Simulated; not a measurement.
Crystal: RbCaH3.

```xyz
5
Lattice="4.5470 0.0000 0.0000 0.0000 4.5470 0.0000 0.0000 0.0000 4.5470" Properties=species:S:1:pos:R:3 pbc="T T T"
Rb    0.0000    0.0000    0.0000
Ca    2.2735    2.2735    2.2735
H     2.2735    2.2735    0.0000
H     2.2735    0.0000    2.2735
H     0.0000    2.2735    2.2735
```

* Program: an electronic-structure code
* Task: relaxation of cell and atoms
* Functional: r2SCAN
* Dispersion: D3(BJ)
* Potentials or basis: built-in PAW
* Cutoff: 500 eV (not typed: the program's choice for these potentials)
* k mesh: 6 × 6 × 6
* Occupations: fermi-dirac, width 0.05 eV
* Spin: no spin polarisation

At the start: volume 18.80 Å³/atom.

Problem. How do energy, volume and symmetry change on relaxing?

Solution. It ends after 4 steps and the volume is 18.02 Å³/atom (-4.2 %); space group Pm-3m (No. 221, to 0.05 Å).

The path:
```tsv
step	energy change (eV)	largest force (eV/Å)	volume (Å³)
1	0.0000	0.0000	94.01
2	-0.0137	0.0000	90.34
3	-0.0138	0.0000	90.10
4	-0.0132	0.0000	90.10
```

Final structure:
```
CELL_PARAMETERS angstrom
4.48312 0.00000 0.00000
0.00000 4.48312 0.00000
0.00000 0.00000 4.48312
ATOMIC_POSITIONS crystal
Rb 0.00000 0.00000 0.00000
Ca 0.50000 0.50000 0.50000
H 0.50000 0.50000 0.00000
H 0.50000 0.00000 0.50000
H 0.00000 0.50000 0.50000
```

Caveat: the plane-wave basis is chosen anew once the cell has moved, so the energies of steps on either side of that aren't comparable; the PAW data sets come from PBE, with cores solved anew for the run's functional, which leaves a small shift of forces and pressure; the dispersion damping was fitted for another functional or another form of the correction.

The r2SCAN+D3(BJ) cell relaxation behind this (5 atoms in its input) took 11 s of wall time on 2 threads of AMD EPYC 7R43 (Zen 3), with a peak memory of 0.62 GiB. The command was `dft run input.yaml --threads 2 --pin off --max-ram 5632MiB --backend cpu --events-out ev --progress --plain --runs-dir out`. The host was shared, so the time is rough. The program was a development build.
